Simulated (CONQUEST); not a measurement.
Crystal: TePb.

```
CELL_PARAMETERS angstrom
4.56932 0.00000 0.00000
0.00000 4.56932 0.00000
0.00000 0.00000 6.46200
ATOMIC_POSITIONS crystal
Pb 0.00000 0.00000 0.00000
Pb 0.50000 0.50000 0.50000
Te 0.00000 0.00000 0.50000
Te 0.50000 0.50000 0.00000
```

```yaml
Program: CONQUEST 1.3
Task: single point
Functional: PBE
Potentials_or_basis: PseudoDojo NC PBE, SZ, grid cutoff 120 Ha
k_mesh: 6 × 6 × 4
Occupations: fermi-dirac, width 0.05 eV
Spin: no spin polarisation
```

On this cell: pressure 5.6 GPa; largest force zero by symmetry; band gap on the k mesh 0.93 eV.

The same run follows on a disturbed copy (atoms moved at random, drawn with an rms of 0.05 Å):

```xyz
4
Lattice="4.5693 0.0000 0.0000 0.0000 4.5693 0.0000 0.0000 0.0000 6.4620" Properties=species:S:1:pos:R:3 pbc="T T T"
Pb    2.2634    2.2484    3.2312
Pb    4.5481    4.5330    0.0002
Te    2.2742    2.2806    0.0466
Te    4.5589    4.5653    3.2776
```

Task: What does the disturbed cell give?

Result: The energy moves by +1.5 meV/atom; pressure 5.5 GPa; largest force 0.107 eV/Å; band gap on the k mesh 0.94 eV.

Forces in eV/Å, atoms in the order of the input:
```
Pb   0.013  0.052  0.080
Pb   0.013  0.052  0.080
Te  -0.024 -0.056 -0.088
Te  -0.024 -0.056 -0.088
```

The forces don't sum to zero, so they hold noise of the program's grid.

Caveats: the atomic basis is small; spin-orbit coupling is left out, which as a rule narrows the gap of such compounds by several tenths of an eV; the basis of atomic orbitals isn't converged, which shifts pressures, moduli and gaps; the box holds several primitive cells, so bands are folded and the points are those of the box's own zone (some runs); the run breaks the cell's symmetry a little (some runs).

A k mesh can miss the band edges.

Cost: of two timed runs behind this (PBE single point), the shorter took 14 s of wall time and the longer 15 s, on one thread of Intel Xeon Platinum 8488C (Sapphire Rapids). Launch command: `Conquest`. The hosts were shared with other jobs.
